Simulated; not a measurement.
# Compressing YIn$_{3}$: a fit and a missing row

YIn$_{3}$, Pm-3m, a = 4.614 Å. The structure is a COD entry; whether it is the stable form wasn't checked. The program: r2SCAN, PAW, 500 eV, Γ-centred 10×10×10 mesh on 4 atoms, Gaussian smearing 0.10 eV; no spin polarisation. Symmetry fixes shape and atoms, so the cell is only scaled; pressure is positive in compression.

```
V (Å³/atom) P (GPa)
     21.609        ?
     22.346     7.12
     23.082     4.32
     23.819     1.98
     24.556     0.00
     25.292    -1.68
     26.029    -3.10
     27.011    -4.65
```

**Question.** Take V0 = 24.556 Å³/atom, fit the third-order Birch–Murnaghan form to the other rows, and predict the missing pressure.

**Answer.** With the Eulerian strain f = ½[(V0/V)^(2/3) − 1] and y = P/[3f(1 + 2f)^(5/2)], the form is the line y = B0 + 1.5 B0 (B0′ − 4) f. Rows (f, y): 0.03245, 62.5; 0.02107, 61.6; 0.01026, 61.1; -0.00975, 60.3; -0.01905, 59.8; -0.03077, 59.0. Means f = 0.0007017, y = 60.717; Σ(Δf)² = 0.003004, ΣΔfΔy = 0.1548; the slope is their ratio. y = 60.68 + 51.52 f GPa, so B0 = 60.7 GPa and B0′ = 4 + 2 × (51.52)/(3 × 60.68) = 4.57. At V = 21.609, f = 0.04448, y = 62.97 and P = 10.40 GPa. The run gave 10.45 GPa, so the fit is 0.05 GPa too low, a small miss on the scale of the series.

Wall times with 4 atoms in the input, where recorded: r2SCAN single point (7 runs), 16 to 25 s each; r2SCAN cell relaxation, 65 s. They ran on one thread of AMD EPYC 7R43 (Zen 3) or Arm Neoverse V2. The times give a sense of scale, and aren't a controlled comparison. The hosts were shared, and the program was a development build.
